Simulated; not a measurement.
## PbZrO3 (Pm-3m): zone-centre phonons and dielectric response

Perturbation theory with PBEsol in a plane-wave code on the PBEsol cell, ground state and force constants on a 6×6×6 mesh. No spin polarisation and no zero-point or thermal motion.

The symmetry is Pm-3m (No. 221, cubic); conventional cell a = 4.141 Å, 14.20 Å³ an atom. Zr has 6 O at 2.07 Å; Pb has 12 O at 2.93 Å; O has 2 Zr at 2.07 Å and 4 Pb at 2.93 Å.

```yaml
crystal:
  lattice:
    - [4.14129, 0.00000, 0.00000]
    - [0.00000, 4.14129, 0.00000]
    - [0.00000, 0.00000, 4.14129]
  atoms:
    - { symbol: Zr, position: [0.00000, 0.00000, 0.00000] }
    - { symbol: Pb, position: [0.50000, 0.50000, 0.50000] }
    - { symbol: O, position: [0.50000, 0.00000, 0.00000] }
    - { symbol: O, position: [0.00000, 0.00000, 0.50000] }
    - { symbol: O, position: [0.00000, 0.50000, 0.00000] }
```

Optical modes without the longitudinal term (negative means imaginary):
```csv
ω (cm⁻¹),degeneracy,"IR intensity, summed over the level ((D/Å)²/amu)"
-135,3,76.40
69,3,0.00
154,3,36.20
550,3,75.65
```

One optical level at Γ is imaginary (135i cm⁻¹, printed negative), so this structure is unstable at this level. The program warns that the force constants, and all that is formed from them, aren't settled on this k mesh. Of the real levels 2 are infrared active, the strongest at 550 cm⁻¹.

ε∞: 6.96 in all directions. Born charges, averaged over directions: Zr +5.92, Pb +3.92, O -3.28 e.

For comparison, on the r2SCAN cell the mean ε∞ is 6.17 with r2SCAN (ground state on 6×6×6; least gap 2.85 eV).

Spin-orbit coupling is left out; in compounds of Pb, Bi, Tl or Hg it can lower a gap by up to about 1 eV, split its edges or invert the bands.

Cost: 7 timed runs behind this needed 1.4 to 33 s of wall time each (median 4.4 s), on 4 threads of Arm Neoverse V2. Among them: PBE band structure (5 atoms), 1.4 s; r2SCAN single point (5 atoms), 1.9 s; PBE relaxation (5 atoms), 3.7 s; PBEsol relaxation (5 atoms), 4.4 s; r2SCAN relaxation (5 atoms), 6.2 s; PBEsol phonon run, 33 s. Each time covers all that its run computed. The hosts were shared with other jobs. The program was a development build.
